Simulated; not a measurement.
## NaAg2: convergence with smearing width

Input of the first run (smearing width 0.3 eV); the others differ in this setting and in those tied to it:

Contents of input.yaml:

```yaml
crystal:
  lattice:
    - [0.0, 3.9615, 3.9615]
    - [3.9615, 0.0, 3.9615]
    - [3.9615, 3.9615, 0.0]
  atoms:
    - { symbol: Ag, position: [0.13179, 0.627152, 0.112348] }
    - { symbol: Ag, position: [0.13192, 0.113431, 0.623979] }
    - { symbol: Ag, position: [0.62338, 0.127407, 0.125464] }
    - { symbol: Ag, position: [0.11082, 0.127195, 0.137123] }
    - { symbol: Na, position: [0.757226, 0.730012, 0.753012] }
    - { symbol: Na, position: [0.497985, 0.495214, 0.506323] }
hamiltonian:
  xc: pbe
  pseudopotentials: { kind: paw }
kpoints:
  mp_grid: { grid: [4, 4, 4] }
scf:
  occupations: { method: gaussian, width: 0.3 }
output:
  forces: true
  stress: true
  eigenvalues: true
```

Potentials or basis: built-in PAW.

Run with:

```sh
$ dft run input.yaml --threads 2 --pin off --max-ram 5632MiB --backend cpu --events-out ev --progress --plain --runs-dir out
```

The cell isn't the ideal one: atoms moved at random, drawn with an rms of 0.05 Å.

Hardware: 2 threads of AMD EPYC (Zen 3) (shared host).

Problem. The values tried are 0.3 eV, 0.2 eV, 0.15 eV, 0.1 eV, 0.05 eV, 0.025 eV, 0.01 eV, 0.005 eV, loosest first. From which on does the energy stay within 1 meV/atom of the tightest run that finished?

Solution. From 0.1 eV on.

```csv
smearing width,"energy less the tightest run, at zero smearing (meV/atom)",pressure (GPa),largest force (eV/Å),SCF cycles,CPU time (s),peak memory (GiB)
0.3 eV,-3.74,2.24,0.271,6,27,0.49
0.2 eV,-2.10,2.26,0.263,6,26,0.49
0.15 eV,-1.37,2.27,0.256,6,28,0.49
0.1 eV,-0.72,2.26,0.243,6,27,0.48
0.05 eV,-0.22,2.24,0.228,8,30,0.49
0.025 eV,-0.09,2.22,0.225,8,32,0.49
0.01 eV,-0.03,2.21,0.224,9,33,0.49
0.005 eV,0.00,2.21,0.224,11,41,0.49
```

Against the tightest run, the pressure stays within 0.1 GPa from 0.3 eV on; the largest force stays within 0.005 eV/Å from 0.05 eV on. Narrower smearing needs a denser k mesh, so at a fixed mesh the narrowest width isn't the most accurate. The tightest run that finished is the yardstick and may itself not be fully converged.
